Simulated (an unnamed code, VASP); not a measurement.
## SiS2: VASP beside the unnamed code

```
CELL_PARAMETERS angstrom
-2.76096 2.76096 4.30787
2.76096 -2.76096 4.30787
2.76096 2.76096 -4.30787
ATOMIC_POSITIONS crystal
S 0.65799 0.62500 0.53299
S 0.37500 0.90799 0.03299
S 0.87500 0.34201 0.96701
S 0.09201 0.12500 0.46701
Si 0.00000 0.00000 0.00000
Si 0.75000 0.25000 0.50000
```

Change from the starting cell: volume scaled by 0.98.

Alike in both runs: task single point; functional PBE; k mesh 7 × 7 × 7; occupations fermi-dirac, width 0.05 eV; no spin polarisation.

|  | VASP | unnamed code |
| --- | --- | --- |
| version | VASP 6.6.1 | unnamed code |
| potentials or method | VASP PAW PBE potentials, release 64 (S, Si) | unnamed-code PAW |
| plane-wave cutoff (eV) | 520 | 420 |
| valence electrons in the cell | 32 | 32 |

```csv
,VASP,unnamed code,unnamed code less VASP
gap on the k mesh at the Fermi level (eV),3.23,3.21,-0.021
least direct gap on the mesh (eV),3.33,3.32,-0.013
pressure (GPa),3.6,3.9,+0.27
largest component of the traceless stress (GPa),0.58,0.64,+0.062
rms of the force components (eV/Å),0.210,0.226,+0.0168
```

Atom by atom the forces differ by 0.017 eV/Å (rms over components).

Caveats: an odd mesh through Γ misses points on the zone boundary, where band edges often lie (VASP); odd divisions of the mesh miss points on the zone boundary, where band edges often lie, so the gap on the mesh can be too wide (unnamed code).

Time and hardware:

|  | VASP | unnamed code |
| --- | --- | --- |
| wall time | not given | 7.4 s |
| run on | 1 core | 2 threads |
| processor | AMD EPYC 9R45 (Zen 5) | Arm Neoverse V1 |
| launch command | `mpirun -np 1 vasp_std > vasp.out` | `dft run input.yaml --threads 2 --pin off --max-ram 5120MiB --backend cpu --events-out ev --progress --plain --runs-dir out` |

Each run was timed once on a host shared with other jobs, which can slow it. A run may also have computed things that aren't shown. The unnamed code was a development build.
